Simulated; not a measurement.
Crystal: BaO2.

```
CELL_PARAMETERS angstrom
-1.90080 1.90080 3.38930
1.90080 -1.90080 3.38930
1.90080 1.90080 -3.38930
ATOMIC_POSITIONS crystal
Ba 0.00000 0.00000 0.00000
O 0.60930 0.60930 0.00000
O 0.39070 0.39070 0.00000
```

- Program: an electronic-structure code
- Task: relaxation of cell and atoms
- Functional: HSE06
- Potentials or basis: built-in PAW
- Cutoff: 420 eV (not typed: the program's choice for these potentials)
- k mesh: 6 × 6 × 6
- Occupations: fermi-dirac, width 0.05 eV
- Spin: no spin polarisation

At the start: volume 16.33 Å³/atom.

Task: Where does the relaxation end?

Result: It ends after 8 steps and the volume is 16.55 Å³/atom (+1.4 %); space group I4/mmm (No. 139, to 0.05 Å).

Step by step:
```csv
step,energy change (eV),largest force (eV/Å),volume (Å³)
1,0.0000,0.6777,48.98
2,-0.0022,0.1932,50.71
3,-0.0104,0.1024,49.79
4,-0.0111,0.0067,49.63
5,-0.0111,0.0008,49.63
6,-0.0123,0.0002,49.63
7,-0.0122,0.0001,49.65
8,-0.0124,0.0000,49.65
```

Final structure:
```
Ba O
1.0
    -1.90193    1.90193    3.43112
     1.90193   -1.90193    3.43112
     1.90193    1.90193   -3.43112
Ba O
1 2
Direct
  0.00000 0.00000 0.00000
  0.60630 0.60630 0.00000
  0.39370 0.39370 0.00000
```

Caveat: the plane-wave basis is chosen anew once the cell has moved, so the energies of steps on either side of that aren't comparable; the pressure holds a Pulay correction of +0.4 GPa for the finite cutoff; the PAW data sets come from PBE, with cores solved anew for the run's functional, which leaves a small shift of forces and pressure.

Cost: the HSE06 cell relaxation behind this (3 atoms in its input) needed 2.8 min of wall time on one NVIDIA H100 GPU, with 2 threads of AMD EPYC 7R13 (Zen 3). The host was shared, so the time is rough. The program was a development build.
